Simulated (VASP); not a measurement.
Runs of VASP 6.6.1 on SiF4. The typed cell holds 10 atoms: a = 4.685 Å, b = 4.685 Å, c = 7.651 Å, α = 90.00°, β = 90.00°, γ = 109.47°. 

```tsv
level	potentials or basis	gap on the mesh (eV)	pressure (GPa)	largest force (eV/Å)
PBEsol	VASP PAW PBE potentials, release 64 (Si, F)	4.52	18.9	47.77
SCAN	VASP PAW PBE potentials, release 64 (Si, F)	5.35	15.7	46.91
BLYP	VASP PAW PBE potentials, release 64 (Si, F)	4.61	21.1	47.25
PW91	VASP PAW PBE potentials, release 64 (Si, F)	4.62	20.2	47.57
RPBE	VASP PAW PBE potentials, release 64 (Si, F)	(a)	22.6	(b)
AM05	VASP PAW PBE potentials, release 64 (Si, F)	4.63	19.6	47.86
LDA	VASP PAW LDA potentials, release 64 (Si, F)	4.36	15.1	46.20
revPBE	VASP PAW PBE potentials, release 64 (Si, F)	4.73	22.3	48.04
PBE	VASP PAW PBE potentials, release 64 (Si, F)	4.58	20.4	47.70
r2SCAN	VASP PAW PBE potentials, release 64 (Si, F)	5.43	16.1	47.15
TPSS	VASP PAW PBE potentials, release 64 (Si, F)	4.92	20.2	48.86
```

Alike in all rows: task band structure; no spin polarisation; cell atoms moved 0.5 Å in one direction; k mesh 5 × 5 × 3; cutoff (eV) 520; smearing fermi-dirac 0.05 eV.

Question: Fill in the values left out.

Answer: (a) 4.72; (b) 48.12.

Caveats: the PAW data sets were made with another functional, which shifts forces and pressure a little (some runs); forces of over 1 eV/Å show positions far from the minimum, so gaps and moduli don't describe the material at rest (some runs).

Cost: 11 timed runs behind this (inputs of 10 atoms) took 5.6 to 20 min of wall time each (median 6.7 min), on one MPI rank of Intel Xeon Platinum 8488C (Sapphire Rapids). Of these: PW91 band structure, 5.6 min; BLYP band structure, 6.2 min; LDA band structure, 6.4 min; PBE band structure, 6.7 min; r2SCAN band structure, 19 min; SCAN band structure, 20 min. Each time covers all that its run computed. The hosts were shared with other jobs, which can slow a run.
